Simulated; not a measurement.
Input and command of a calculation (plane waves; scalar-relativistic PAW potentials unless the input names others):

```yaml
crystal:
  lattice:
    - [4.4294591563, -2.613675322, 0.0443290874]
    - [4.4294591563, 2.613675322, 0.0443290874]
    - [-3.1069795608, 0.0, 4.2037873842]
  atoms:
    - { symbol: Hf, position: [0.3749803629, 0.3749803629, 0.1251029731], spin: 0.01 }
    - { symbol: Hf, position: [0.6250196371, 0.6250196371, 0.8748970269], spin: 0.01 }
    - { symbol: V, position: [0.5, 0.0, 0.5], spin: 0.1 }
    - { symbol: V, position: [0.0, 0.0, 0.5], spin: 0.09 }
    - { symbol: V, position: [0.0, 0.0, 0.0], spin: 0.1 }
    - { symbol: V, position: [0.0, 0.5, 0.5], spin: 0.1 }
basis:
  ecutwfc: 420
kpoints:
  mp_grid: { grid: [10, 10, 10] }
hamiltonian:
  xc: pbe
  hubbard: { sites: [{ species: Hf, l: d, u_eff: 40.0 }] }
scf:
  occupations: { method: gaussian, width: 0.1 }
  max_iter: 100
output:
  forces: true
  eigenvalues: true
  stress: true
magnetization:
  spin_polarized: true
```

```bash
dft run input.yaml --threads 4 --pin off --max-ram 10240MiB --backend cpu --events-out ev --progress --plain --runs-dir out
```

Abridged log:
```
Basis set: ecut = 420 eV, 1911 PW (Γ), exchange–correlation on 72×72×72 points (8 copies of the dense FFT grid, shifted against one another)
Bands: 63, of which v1, the nominal top of the filled ones, is band 52 counted from 1 (51 counted from 0)
Symmetry: 4 space group operations
k-points: 282 of 1000
SCF iter   1: F=—  HF=-43059.346848 eV  |F-HF|=—  |Δ(HF+E_count)|=         —  Δρ=7.81e-2 (↑7.51e-2 ↓7.81e-2) dr2=7.00e1  dr2_m=5.56e-3  M=0.267 μB ∫|m|=0.268 μB  β_m=0.30  ethr=3.10e-3  ⟨swp⟩=7.3  Hψ=125302  notcnv=0
spin=Collinear: Kerker preconditioning applied to the charge; magnetization (m = ρ↑ − ρ↓) channel mixes plain (no charge-response kernel on spin).
SCF iter   2: F=—  HF=-43057.734492 eV  |F-HF|=—  |Δ(HF+E_count)|=    1.61e0  Δρ=5.49e-2 (↑5.27e-2 ↓5.49e-2) dr2=4.25e1  dr2_m=6.09e-3  M=0.203 μB ∫|m|=0.205 μB  β_m=0.30  ethr=3.10e-3  ⟨swp⟩=3.8  Hψ=82895  notcnv=0  defer=1102
SCF iter   3: F=—  HF=-43048.714869 eV  |F-HF|=—  |Δ(HF+E_count)|=    9.02e0  Δρ=3.86e-2 (↑3.86e-2 ↓3.55e-2) dr2=9.21e0  dr2_m=7.57e-3  M=0.127 μB ∫|m|=0.132 μB  β_m=0.30  ethr=3.10e-3  ⟨swp⟩=4.4  Hψ=88332  notcnv=0  defer=978
SCF iter   4: F=—  HF=-43046.524746 eV  |F-HF|=—  |Δ(HF+E_count)|=    2.19e0  Δρ=1.95e-2 (↑1.95e-2 ↓1.82e-2) dr2=1.75e0  dr2_m=3.15e-3  M=0.145 μB ∫|m|=0.147 μB  β_m=0.30  ethr=3.10e-3  ⟨swp⟩=4.4  Hψ=85940  notcnv=0  defer=1077
SCF iter   5: F=—  HF=-43047.250070 eV  |F-HF|=—  |Δ(HF+E_count)|=   7.25e-1  Δρ=1.05e-2 (↑1.05e-2 ↓9.55e-3) dr2=3.10e-1  dr2_m=2.11e-3  M=0.129 μB ∫|m|=0.131 μB  β_m=0.30  ethr=1.69e-3  ⟨swp⟩=3.2  Hψ=57942  notcnv=0  defer=941
SCF iter   6: F=—  HF=-43047.681507 eV  |F-HF|=—  |Δ(HF+E_count)|=   4.31e-1  Δρ=7.09e-3 (↑7.09e-3 ↓6.83e-3) dr2=1.08e-1  dr2_m=1.45e-3  M=0.114 μB ∫|m|=0.115 μB  β_m=0.30  ethr=2.98e-4  ⟨swp⟩=3.0  Hψ=73891  notcnv=0  defer=941
SCF iter   7: F=—  HF=-43047.872328 eV  |F-HF|=—  |Δ(HF+E_count)|=   1.91e-1  Δρ=3.01e-3 (↑2.67e-3 ↓3.01e-3) dr2=1.53e-2  dr2_m=1.12e-3  M=0.095 μB ∫|m|=0.097 μB  β_m=0.30  ethr=1.04e-4  ⟨swp⟩=3.0  Hψ=81880  notcnv=0  defer=952
SCF iter   8: F=—  HF=-43047.993655 eV  |F-HF|=—  |Δ(HF+E_count)|=   1.21e-1  Δρ=2.53e-3 (↑1.31e-3 ↓2.53e-3) dr2=1.22e-2  dr2_m=7.98e-4  M=0.082 μB ∫|m|=0.084 μB  β_m=0.30  ethr=1.47e-5  ⟨swp⟩=3.3  Hψ=75465  notcnv=0  defer=953
   ...
SCF iter  17: F=—  HF=-43048.128620 eV  |F-HF|=—  |Δ(HF+E_count)|=   5.56e-6  Δρ=5.32e-5 (↑4.52e-5 ↓5.32e-5) dr2=1.12e-5  dr2_m=5.10e-7  M=0.003 μB ∫|m|=0.004 μB  β_m=0.50  ethr=6.78e-8  ⟨swp⟩=2.0  Hψ=39875  notcnv=0  defer=957
SCF iter  18: F=—  HF=-43048.128620 eV  |F-HF|=—  |Δ(HF+E_count)|=   5.79e-7  Δρ=2.34e-5 (↑1.83e-5 ↓2.34e-5) dr2=1.50e-6  dr2_m=1.46e-7  M=0.001 μB ∫|m|=0.003 μB  β_m=0.75  ethr=1.08e-8  ⟨swp⟩=2.1  Hψ=43105  notcnv=0  defer=957
SCF iter  19: F=—  HF=-43048.128620 eV  |F-HF|=—  |Δ(HF+E_count)|=   5.23e-8  Δρ=9.53e-6 (↑7.25e-6 ↓9.53e-6) dr2=2.67e-7  dr2_m=2.49e-8  M=0.000 μB ∫|m|=0.001 μB  β_m=0.88  ethr=1.44e-9  ⟨swp⟩=3.4  Hψ=59779  notcnv=0  defer=957
SCF iter  20: F=-43048.128620 eV  HF=-43048.128620 eV  |F-HF|=6.82e-8  |Δ(HF+E_count)|=   1.14e-8  Δρ=6.69e-6 (↑1.33e-6 ↓6.69e-6) dr2=7.09e-8  dr2_m=1.04e-8  M= 0.000 μB ∫|m|=0.001 μB  β_m=0.94  ethr=9.62e-11  ⟨swp⟩=18.0  Hψ=197532  notcnv=0
SCF iter  21: F=-43048.128620 eV  HF=-43048.128620 eV  |F-HF|=5.44e-8  |Δ(HF+E_count)|=   9.50e-9  Δρ=4.91e-6 (↑4.91e-6 ↓1.97e-6) dr2=5.72e-8  dr2_m=4.00e-9  M= 0.000 μB ∫|m|=0.001 μB  β_m=0.97  ethr=6.81e-11  ⟨swp⟩=3.1  Hψ=132507  notcnv=0
SCF iter  22: F=-43048.128620 eV  HF=-43048.128620 eV  |F-HF|=1.50e-8  |Δ(HF+E_count)|=   3.00e-9  Δρ=2.60e-6 (↑2.60e-6 ↓1.11e-6) dr2=1.45e-8  dr2_m=1.20e-9  M= 0.000 μB ∫|m|=0.000 μB  β_m=0.96  ethr=5.50e-11  ⟨swp⟩=3.5  Hψ=130587  notcnv=0
SCF iter  23: F=-43048.128620 eV  HF=-43048.128620 eV  |F-HF|=5.55e-8  |Δ(HF+E_count)|=   4.02e-9  Δρ=3.48e-6 (↑2.82e-6 ↓3.48e-6) dr2=5.80e-8  dr2_m=1.35e-10  M= 0.000 μB ∫|m|=0.000 μB  β_m=0.77  ethr=1.39e-11  ⟨swp⟩=3.6  Hψ=128329  notcnv=0  recentre
SCF iter  24: F=-43048.128620 eV  HF=-43048.128620 eV  |F-HF|=5.68e-10  |Δ(HF+E_count)|=   3.57e-9  Δρ=4.87e-7 (↑4.87e-7 ↓2.16e-7) dr2=6.01e-10  dr2_m=4.72e-11  M= 0.000 μB ∫|m|=0.000 μB  ethr=1.39e-11  ⟨swp⟩=3.3  Hψ=112952  notcnv=0
SCF 1 converged in 24 iterations: F = -43048.128620 eV  dr2 = 6.01e-10
WARN: the starting moments were not kept: the SCF closed with an absolute magnetisation of 5.8e-5 μB, where they sum to 0.41 μB in size (6 sites). That is at most 0.1 of that sum. Measured as dr2_m measures the in/out step, that magnetisation stands 7.4e-10 eV from none, at or under the dr2_threshold of 1.0e-7 eV: it is no larger than a step whose dr2_m would equal this threshold. The system may hold no moment; this SCF shows only that its start led to no more than that. To try another start: raise the starting moments (crystal.atoms[].spin, magnetization.per_species, magnetization.initial_mag ...
SCF converged after 24 iterations
Magnetization:  0.0000 μB (52.0000 up, 52.0000 down)
Absolute magnetization: 0.0001 μB (∫|ρ↑−ρ↓|, with the PAW one-centre terms)
Spin contamination: 0.0000 ħ² per cell (⟨S²⟩ above its minimum at these occupations)
Per-site moments (μB) at R_I (Å): [(2.97447553e-8, 1.23174440), (2.97447550e-8, 1.23174440), (1.01388815e-5, 1.06080236), (-2.51454952e-5, 1.06080236), (-1.67428153e-6, 1.06427287), (1.01388815e-5, 1.06080236)]
Free energy (F): -43048.128620 eV
Harris-Foulkes:  -43048.128620 eV  (|F-HF|=5.68e-10)
Internal energy: -43048.094395 eV  (E = F + TS)
E sigma→0 (E₀):  -43048.111507 eV
Entropy (-TS):   -0.034225 eV (-5.704 meV/atom)
Fermi energy:    22.316245 eV
--- Forces (eV/Å), atoms counted from 1 ---
  atom   1  Hf    -0.02401529     0.00000000     0.03908107
  atom   2  Hf     0.02401529     0.00000000    -0.03908107
  atom   3  V      0.00000000     0.00000000     0.00000000
  atom   4  V      0.00000000     0.00000000     0.00000000
  atom   5  V      0.00000000     0.00000000     0.00000000
  atom   6  V      0.00000000     0.00000000     0.00000000
--- Stress (GPa, compression-positive) ---
       84.066995       0.000000       2.557398
        0.000000      79.983787       0.000000
        2.557398       0.000000      81.518428
  P = ⅓ Tr σ = 81.8564 GPa (818.564 kbar)
Occupation matrices written to <dir>
```

Problem. What should be changed?

Solution. The fault is an enormous or negative U (hamiltonian.hubbard: not typed → {"sites": [{"species": "Hf", "l": "d", "u_eff": 40.0}]}, the first being the value of the sound run). Setting it back cures it. The run converged all the same, with an energy at zero smearing 7.3 eV/atom above the reference's (the Hamiltonian itself differs), pressure 81.86 GPa, largest force 0.046 eV/Å, no gap on the mesh, so convergence alone doesn't show that an input is right. A reference run on usual settings, whose relaxation ended at this geometry, converged, and the end of its own relaxation has pressure 0.01 GPa, largest force 0.001 eV/Å, no gap on the mesh.

It took 95 s on 4 threads of Intel(R) Xeon(R) 6975P-C (Granite Rapids), with other jobs on the host, peak memory 3.4 GiB.